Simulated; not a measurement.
A 2-atom cell of BaO started from a crystallographic database, relaxed with r2SCAN in a PAW code. It is cubic, Fm-3m (No. 225); a = 5.544 Å in the conventional setting, 21.30 Å³ an atom. Ba has 6 O at 2.77 Å; O has 6 Ba at 2.77 Å.

The axes x, y and z are those of this cell:
```
CELL_PARAMETERS angstrom
0.00000 2.77194 2.77194
2.77194 0.00000 2.77194
2.77194 2.77194 0.00000
ATOMIC_POSITIONS crystal
Ba 0.00000 0.00000 0.00000
O 0.50000 0.50000 0.50000
```

Unstrained: The PBE gap is direct at X: 2.050 eV. The r2SCAN gap is direct at X: 2.376 eV. With HSE06 the gap is 3.322 eV and direct, at X. Meshes: PBE 8×8×8, r2SCAN 8×8×8, HSE06 6×6×6. Strains are changes of length per length. After each strain the atoms were relaxed again with r2SCAN within the symmetry that the strain leaves, so tilts or polar shifts that break it weren't tested; points keep the names that they have in the unstrained zone. Calculated for a static, non-magnetic cell.

Q: Apply uniaxial +2.95 % along z, other directions held. How far does the gap move, against the unstrained cell?

A: PBE: the gap goes from 2.050 to 2.060 eV (+0.010 eV). r2SCAN: the gap goes from 2.376 to 2.384 eV (+0.008 eV). HSE06: the gap goes from 3.322 to 3.335 eV (+0.013 eV). The r2SCAN energy rises by 6.7 meV an atom.

Q: Apply isotropic -2.68 % on every length. How far does the gap move, against the unstrained cell?

A: PBE: the gap goes from 2.050 to 1.745 eV (-0.305 eV). r2SCAN: the gap goes from 2.376 to 2.069 eV (-0.307 eV). HSE06: the gap goes from 3.322 to 3.009 eV (-0.313 eV). The r2SCAN energy rises by 35.9 meV an atom.

Spin-orbit coupling is left out.

The meshes of the hybrids are coarse, so their gaps aren't converged to the digits shown.

Wall times with 2 atoms in the input: PBE single point (3 runs), 0.58 to 0.96 s each; r2SCAN single point (3 runs), 1.2 to 1.9 s each; HSE06 single point (3 runs), 22 to 34 s each. They ran on 4 threads of Arm Neoverse V1. Launch command: `dft run input.yaml --threads 4 --pin off --max-ram 5529MiB --backend cpu --events-out ev --progress --plain --runs-dir out`. The times give a sense of scale, and aren't a controlled comparison. The hosts were shared, and the program was a development build.
